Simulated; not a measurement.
The system is PtS2.

```
Pt S
1.0
     3.54320    0.00000    0.00000
    -1.77160    3.06850    0.00000
     0.00000    0.00000    5.03880
Pt S
1 2
Direct
  0.00000 0.00000 0.00000
  0.66667 0.33333 0.77300
  0.33333 0.66667 0.22700
```

Base run:

| Property | Result |
| --- | --- |
| Program | unnamed code |
| Functional | PBE |
| Potentials or basis | all-electron LAPW, scalar-relativistic |
| Cutoff | 274 eV |
| Density cutoff | 1097 eV |
| Basis error allowed | 0.002 eV/atom |
| k mesh | 9 × 9 × 5 |
| Occupations | fermi-dirac, width 0.05 eV |
| Spin | no spin polarisation |

Its results: band gap on the k mesh 1.03 eV, indirect (least direct gap 1.07 eV); pressure 11.6 GPa; largest force 1.257 eV/Å.

**Question.** After a change of settings the same cell gave: band gap on the k mesh 0.91 eV, indirect (least direct gap 0.96 eV); pressure 3.6 GPa; largest force 0.805 eV/Å. Which change was it?
A. functional from PBE to r2SCAN
B. functional from PBE to PBEsol; basis error allowed from 0.002 eV/atom to 0.001 eV/atom
C. functional from PBE to PBEsol
D. functional from PBE to LDA

**Answer.** D.

LDA binds more tightly than PBE, so the same cell stands under less pressure.

Caveats: spin-orbit coupling is left out, which moves the levels of the heavy elements; forces of over 1 eV/Å show positions far from the minimum, so gaps and moduli don't describe the material at rest (some runs).

Not every run made on this cell is shown here.

Wall time of the runs with 3 atoms in the input: LDA band structure, 27 s; PBEsol band structure, 28 s; PBEsol single point, 28 s; PBE band structure, 28 s; r2SCAN band structure, 31 s. They ran on 2 threads of AMD EPYC 7R43 (Zen 3) or Intel Xeon at 2.5 GHz (Skylake/Cascade Lake). The times give a sense of scale, and aren't a controlled comparison. The hosts were shared with other jobs. The program was a development build.
